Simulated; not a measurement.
Crystal: YbNi2.

```
CELL_PARAMETERS angstrom
0.00000 3.54950 3.54950
3.54950 0.00000 3.54950
3.54950 3.54950 0.00000
ATOMIC_POSITIONS crystal
Yb 0.75000 0.75000 0.75000
Yb 0.50000 0.50000 0.50000
Ni 0.12500 0.62500 0.12500
Ni 0.12500 0.12500 0.62500
Ni 0.62500 0.12500 0.12500
Ni 0.12500 0.12500 0.12500
```

Base run:

```yaml
Program: an electronic-structure code
Functional: PBE
Potentials_or_basis: built-in PAW
Cutoff: "420 eV (not typed: the program's choice for these potentials)"
k_mesh: 6 × 6 × 6
Occupations: fermi-dirac, width 0.05 eV
Spin: collinear spin, ferromagnetic start
Starting_moments: "[1.0, 1.0, 1.0, 1.0, 1.0, 1.0] μB"
Fixed_moment: 6 μB
```

Its results: pressure 7.4 GPa; site moments Yb +0.69; Ni +0.96 μB.

The run is repeated on the same cell with these changes: fixed moment from 6 μB to 9 μB; moments at the start from [1.0, 1.0, 1.0, 1.0, 1.0, 1.0] to [1.5, 1.5, 1.5, 1.5, 1.5, 1.5]. What comes out?

Pressure 11.4 GPa; site moments Yb +1.06; Ni +1.32 μB.

Caveats: the total moment is fixed, so each spin has its own Fermi level; the thresholds are loose for stress.

Timing: of two timed runs behind this (PBE single point; inputs of 6 atoms), the shorter took 20 s of wall time and the longer 21 s, on 2 threads of Arm Neoverse V1. The hosts were shared, so the times are rough. The program was a development build.
